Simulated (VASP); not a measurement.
Here is a VASP 6.6.1 calculation.

The input INCAR:

```
SYSTEM = EuO
PREC = Accurate
ENCUT = 520
EDIFF = 1E-7
ISMEAR = -1
SIGMA = 0.05
LREAL = .False.
LASPH = .True.
NELM = 100
ALGO = Normal
ISIF = 2
LWAVE = .False.
LCHARG = .True.
ISPIN = 2
MAGMOM = 7 0
LORBIT = 11
LMAXMIX = 6
GGA = PE
LELF = .True.
LVHAR = .True.
NBANDS = 22
```

KPOINTS

```
regular mesh
0
Gamma
  9 9 9
  0 0 0
```

File POSCAR:

```
EuO
1.0
    0.0000000000      2.5719500000      2.5719500000
    2.5719500000      0.0000000000      2.5719500000
    2.5719500000      2.5719500000      0.0000000000
Eu O
1 1
Direct
    0.0000000000      0.0000000000      0.0000000000
    0.5000000000      0.5000000000      0.5000000000
```

Potentials or basis: VASP PAW PBE potentials, release 64 (Eu, O).

Launch:

```console
$ cat potpaw_PBE.64/Eu/POTCAR potpaw_PBE.64/O/POTCAR > POTCAR
$ mpirun -np 1 vasp_std > vasp.out
```

Q: Estimate the net moment.

A: 6.97 μB per cell.

Q: What does it give for the pressure?

A: -4.5 GPa.

Q: Estimate the site moments.

A: Eu +6.59; O -0.10 μB.

Caveat: spin-orbit coupling is left out, which moves the levels of the heavy elements; a cell with one magnetic atom can't hold antiferromagnetic order, which such compounds often take; without U or exact exchange the f levels are misplaced, which can close gaps and shift moments and volumes. The state reached can hang on the start; a lower one may exist.

The gap isn't set beside the measured one, since this odd mesh misses points on the zone boundary.

Time and hardware: the PBE single point behind this (2 atoms in its input) took 42 s of wall time on one MPI rank of AMD EPYC 9R45 (Zen 5). The host was shared with other jobs, which can slow a run.
